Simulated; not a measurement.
A run of the program is set up as follows.

File run.py:

```python
import json

import ase.io
import numpy as np

import dft as az

atoms = ase.io.read("RbCl.cif")
atoms.info.pop("occupancy", None)

calculation = (
    az.Crystal.from_ase(atoms)
    .calculation()
    .kpoints(7, 7, 7)
    .functional("pbesol", dispersion="d4")
    .pseudopotentials(kind="paw_fr")
    .spin("noncollinear", soc=True)
    .occupations(method="gaussian", width=0.1)
    .relax(force_tolerance=0.01, max_steps=40, cell=True, stress_tolerance=0.05)
    .forces()
    .stress()
)
outcome = calculation.run(threads=2, events_out="events.jsonl")

report = outcome.report
for line in open("events.jsonl"):
    event = json.loads(line)
    if event["event"] == "scf_iter":
        d = event["data"]
        print(f"SCF {d['iter']:3d}  HF = {d['harris_foulkes_ev']:.6f} eV  dr2 = {d['dr2_ev']:.2e} eV")
    elif event["event"] in ("relax_step", "md_step"):
        d = event["data"]
        print(f"{event['event']} {d['step']:3d}  E = {d['lagrangian_ev']:.6f} eV")
np.set_printoptions(precision=5, suppress=True, linewidth=110)
print("converged:", report["converged"], "after", report["n_iterations"], "iterations")
print(f"free energy {report['free_energy_ev']:.6f} eV, Fermi level {report['fermi_energy_ev']:.4f} eV")
for key in ("band_edges_ev", "magnetization_mub", "site_moments_mub", "site_moments_nc_mub", "forces_ev_ang",
                "stress_gpa"):
    if report.get(key) is not None:
        print(key, np.array(report[key]), sep="\n")
```

RbCl.cif

```cif
data_RbCl
_cell_length_a 3.93597051
_cell_length_b 3.93597051
_cell_length_c 3.93597051
_cell_angle_alpha 90.00000000
_cell_angle_beta 90.00000000
_cell_angle_gamma 90.00000000
_space_group_name_H-M_alt 'Pm-3m'
_space_group_name_Hall '-P 4 2 3'
_space_group_IT_number 221
loop_
_space_group_symop_operation_xyz
'x,y,z'
'-x,-y,-z'
'-y,x,z'
'y,-x,-z'
'-x,-y,z'
'x,y,-z'
'y,-x,z'
'-y,x,-z'
'x,-y,-z'
'-x,y,z'
'-y,-x,-z'
'y,x,z'
'-x,y,-z'
'x,-y,z'
'y,x,-z'
'-y,-x,z'
'z,x,y'
'-z,-x,-y'
'z,-y,x'
'-z,y,-x'
'z,-x,-y'
'-z,x,y'
'z,y,-x'
'-z,-y,x'
'-z,x,-y'
'z,-x,y'
'-z,-y,-x'
'z,y,x'
'-z,-x,y'
'z,x,-y'
'-z,y,x'
'z,-y,-x'
'y,z,x'
'-y,-z,-x'
'x,z,-y'
'-x,-z,y'
'-y,z,-x'
'y,-z,x'
'-x,z,y'
'x,-z,-y'
'-y,-z,x'
'y,z,-x'
'-x,-z,-y'
'x,z,y'
'y,-z,-x'
'-y,z,x'
'x,-z,y'
'-x,z,-y'
loop_
_atom_site_label
_atom_site_type_symbol
_atom_site_symmetry_multiplicity
_atom_site_Wyckoff_symbol
_atom_site_fract_x
_atom_site_fract_y
_atom_site_fract_z
_atom_site_occupancy
Rb1 Rb 1 a 0.0000000000 0.0000000000 0.0000000000 1
Cl1 Cl 1 b 0.5000000000 0.5000000000 0.5000000000 1
```

Potentials or basis: built-in PAW.

Launch:

```console
$ python run.py
```

(1) Estimate the band gap on the k mesh.

(2) What does it give for the relaxed cell?

## Answers

(1) 5.07 eV.

(2) a = 3.858 Å, b = 3.858 Å, c = 3.858 Å, α = 90.00°, β = 90.00°, γ = 90.00°.

Caveat: odd divisions of the mesh miss points on the zone boundary, where band edges often lie, so the gap on the mesh can be too wide.

Run time: the PBEsol+D4 cell relaxation with spin-orbit coupling behind this (2 atoms in its input) took 14 s (wall time) on 2 threads of Arm Neoverse N1. The host was shared, and the program was a development build.
